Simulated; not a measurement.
# Ti3Sn: do energies and stresses tell the same story?

These are results of DFT PBE, scalar-relativistic, plane waves, PAW, not measurements.

Plane waves to 420 eV, a k mesh through Γ of 8×8×8 on the computed 8-atom cell and Gaussian smearing (0.10 eV); no spin polarisation.

Relaxed cell: Cmcm, a = 5.776 Å, b = 10.511 Å, c = 4.750 Å, α = 90.00°, β = 90.00°, γ = 90.00°, 8 atoms in the primitive cell. Whether it is the stable form of this composition wasn't checked.

Energies at zero smearing and pressures from the stress tensor, at volumes with shape and atoms relaxed:
```json
{"V (Å³/atom)": "15.859", "E − E(first) (meV/atom)": "0.00", "P (GPa)": "19.22"}
{"V (Å³/atom)": "16.400", "E − E(first) (meV/atom)": "-54.44", "P (GPa)": "13.26"}
{"V (Å³/atom)": "16.940", "E − E(first) (meV/atom)": "-90.21", "P (GPa)": "8.15"}
{"V (Å³/atom)": "17.481", "E − E(first) (meV/atom)": "-110.01", "P (GPa)": "3.77"}
{"V (Å³/atom)": "18.022", "E − E(first) (meV/atom)": "-116.09", "P (GPa)": "0.01"}
{"V (Å³/atom)": "18.562", "E − E(first) (meV/atom)": "-110.42", "P (GPa)": "-3.21"}
{"V (Å³/atom)": "19.103", "E − E(first) (meV/atom)": "-94.68", "P (GPa)": "-5.97"}
{"V (Å³/atom)": "19.824", "E − E(first) (meV/atom)": "-60.56", "P (GPa)": "-9.02"}
```

**Question.** Check P = −dE/dV between neighbouring volumes, and get the bulk modulus from the pressures alone.

**Answer.** With 1 eV/Å³ = 160.2 GPa:
```json
{"middle V (Å³/atom)": "16.129", "−ΔE/ΔV (GPa)": "16.133", "mean P (GPa)": "16.241"}
{"middle V (Å³/atom)": "16.670", "−ΔE/ΔV (GPa)": "10.601", "mean P (GPa)": "10.706"}
{"middle V (Å³/atom)": "17.211", "−ΔE/ΔV (GPa)": "5.866", "mean P (GPa)": "5.959"}
{"middle V (Å³/atom)": "17.751", "−ΔE/ΔV (GPa)": "1.802", "mean P (GPa)": "1.887"}
{"middle V (Å³/atom)": "18.292", "−ΔE/ΔV (GPa)": "-1.681", "mean P (GPa)": "-1.603"}
{"middle V (Å³/atom)": "18.833", "−ΔE/ΔV (GPa)": "-4.663", "mean P (GPa)": "-4.589"}
{"middle V (Å³/atom)": "19.463", "−ΔE/ΔV (GPa)": "-7.585", "mean P (GPa)": "-7.492"}
```

The two differ by 0.11 GPa at most. The mean of two end pressures misses the average over a step by about ΔV² P″/12, up to 0.08 GPa here; with that taken off 0.04 GPa remains. The stress is the derivative of the free energy, not of the energy at zero smearing, and with free energies 0.00 GPa remains. Around V = 18.022 Å³/atom, the two neighbours give B = −V ΔP/ΔV = 18.022 × 6.98 / 1.081 = 116.3 GPa, against B0 = 115.7 GPa from the Birch–Murnaghan fit of the energies.

Wall times with 8 atoms in the input, where recorded: PBE cell relaxation, 88 s on 2 threads of Intel Xeon 6975P-C (Granite Rapids); PBE fixed-volume relaxation (7 runs), 94 s to 2.1 min each on 2 threads of Arm Neoverse V2; PBE single point, 2.6 min on 2 threads of Arm Neoverse V2. Launch command of the longest: `dft run input.yaml --threads 2 --pin off --max-ram 5120MiB --backend cpu --events-out ev --progress --plain --runs-dir out`. This isn't a like-for-like benchmark. The hosts were shared with other jobs. The program was a development build.
